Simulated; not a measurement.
Crystal: YN.

```xyz
2
Lattice="0.0000 2.6480 2.6480 2.6480 0.0000 2.6480 2.6480 2.6480 0.0000" Properties=species:S:1:pos:R:3 pbc="T T T"
Y     0.0000    0.0000    0.0000
N     1.3240    1.3240    1.3240
```

The cell comes from a database or a generator and needn't be the stable form of this composition.

| Property | Result |
| --- | --- |
| Program | unnamed code |
| Task | relaxation of cell and atoms |
| Functional | BLYP |
| Dispersion | D4 |
| Potentials or basis | built-in PAW |
| Cutoff | 420 eV (not typed: the program's choice for these potentials) |
| k mesh | 9 × 9 × 9 |
| Occupations | fermi-dirac, width 0.05 eV |
| Spin | no spin polarisation |

At the start: volume 18.57 Å³/atom.

Problem. How do energy, volume and symmetry change on relaxing?

Solution. It ends after 6 steps and the volume is 18.14 Å³/atom (-2.3 %); space group F-43m (No. 216, to 0.05 Å).

Step by step:
| step | energy change (eV) | largest force (eV/Å) | volume (Å³) |
| --- | --- | --- | --- |
| 1 | 0.0000 | 0.0000 | 37.13 |
| 2 | -0.0075 | 0.0000 | 35.88 |
| 3 | -0.0084 | 0.0000 | 36.30 |
| 4 | -0.0071 | 0.0000 | 36.30 |
| 5 | -0.0071 | 0.0000 | 36.27 |
| 6 | -0.0071 | 0.0000 | 36.27 |

Final structure:
```
Y N
1.0
     0.00000    2.62729    2.62729
     2.62729    0.00000    2.62729
     2.62729    2.62729    0.00000
Y N
1 1
Direct
  0.00000 0.00000 0.00000
  0.25000 0.25000 0.25000
```

Caveat: the plane-wave basis is chosen anew once the cell has moved, so the energies of steps on either side of that aren't comparable; the PAW data sets come from PBE, with cores solved anew for the run's functional, which leaves a small shift of forces and pressure.

Run time: the BLYP+D4 cell relaxation behind this (2 atoms in its input) needed 6.6 s of wall time on 2 threads of Arm Neoverse V2, with a peak memory of 0.32 GiB. The command was `dft run input.yaml --threads 2 --pin off --max-ram 5632MiB --backend cpu --events-out ev --progress --plain --runs-dir out`. The host was shared with other jobs. The program was a development build.
